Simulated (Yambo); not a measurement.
A run of Yambo 5.3.0 is set up as follows.

g0w00.in

```
gw0
dyson
el_el_corr
rim_cut
HF_and_locXC
ppa
em1d
RandQpts= 1000000
RandGvec= 50 RL
EXXRLvcs= 88 Ry
VXCRLvcs= 88 Ry
Chimod= "HARTREE"
% BndsRnXp
 1 | 160 |
%
NGsBlkXp= 6 Ry
% LongDrXp
 1 | 1 | 1 |
%
PPAPntXp= 27.21138 eV
% GbndRnge
 1 | 160 |
%
GTermKind= "BG"
DysSolver= "n"
ExtendOut
% QPkrange
 1 | 1 | 9 | 12 |
 7 | 7 | 9 | 12 |
%
```

File scf.in:

```
&CONTROL
  calculation = 'scf'
  prefix = 'pwscf'
  outdir = './tmp'
  pseudo_dir = './pseudo'
/
&SYSTEM
  ibrav = 0
  nat = 2
  ntyp = 2
  ecutwfc = 88
  nbnd = 16
  occupations = 'smearing'
  smearing = 'fd'
  degauss = 0.00367493
  force_symmorphic = .true.
/
&ELECTRONS
  conv_thr = 4d-10
  electron_maxstep = 120
  mixing_beta = 0.5
/
ATOMIC_SPECIES
Se    78.9710 Se.upf
Be     9.0122 Be.upf
CELL_PARAMETERS angstrom
   0.0000000000    2.6008734149    2.6008734149
   2.6008734149    0.0000000000    2.6008734149
   2.6008734149    2.6008734149    0.0000000000
ATOMIC_POSITIONS crystal
Se     0.7500000000    0.7500000000    0.7500000000
Be     0.0000000000    0.0000000000    0.0000000000
K_POINTS automatic
10 10 10 0 0 0
```

nscf.in

```
&CONTROL
  calculation = 'nscf'
  prefix = 'pwscf'
  outdir = './tmp'
  pseudo_dir = './pseudo'
/
&SYSTEM
  ibrav = 0
  nat = 2
  ntyp = 2
  ecutwfc = 88
  nbnd = 160
  occupations = 'fixed'
  force_symmorphic = .true.
/
&ELECTRONS
  conv_thr = 1d-08
  diago_full_acc = .true.
  diago_thr_init = 1d-06
/
ATOMIC_SPECIES
Se    78.9710 Se.upf
Be     9.0122 Be.upf
CELL_PARAMETERS angstrom
   0.0000000000    2.6008734149    2.6008734149
   2.6008734149    0.0000000000    2.6008734149
   2.6008734149    2.6008734149    0.0000000000
ATOMIC_POSITIONS crystal
Se     0.7500000000    0.7500000000    0.7500000000
Be     0.0000000000    0.0000000000    0.0000000000
K_POINTS automatic
4 4 4 0 0 0
```

Potentials or basis: PseudoDojo 0.4.1 SR PBEsol standard.

The run is started by

```bash
$ OMP_NUM_THREADS=1 pw.x -in scf.in > scf.out
$ OMP_NUM_THREADS=1 pw.x -in nscf.in > nscf.out
$ cd tmp/pwscf.save; p2y; mv SAVE ../..; cd ../..
$ OMP_NUM_THREADS=1 yambo
$ OMP_NUM_THREADS=1 yambo -F g0w00.in -J g0w00 -C g0w00_out
```

(1) Estimate the quasiparticle gap.

(2) Estimate the least direct quasiparticle gap.

(3) What does it give for the quasiparticle gap at Γ?

## Answers

(1) 4.45 eV.

(2) 5.84 eV.

(3) 5.84 eV.

Caveat: the k mesh is coarse (spacing up to 0.52 Å⁻¹), so the values aren't converged; the potentials hold a filled d shell without the s and p states of that shell, which can shift GW gaps by tenths of an eV, either way; this version prints the column dSc/dw multiplied by 27.2; the terminator is approximate in this version, by hundredths of an eV.

Cost: the Yambo run behind this (2 atoms in its input) took 3.1 min of wall time on one thread of Arm Neoverse V2. The host was shared, so the time is rough. The ground-state run before it isn't counted.
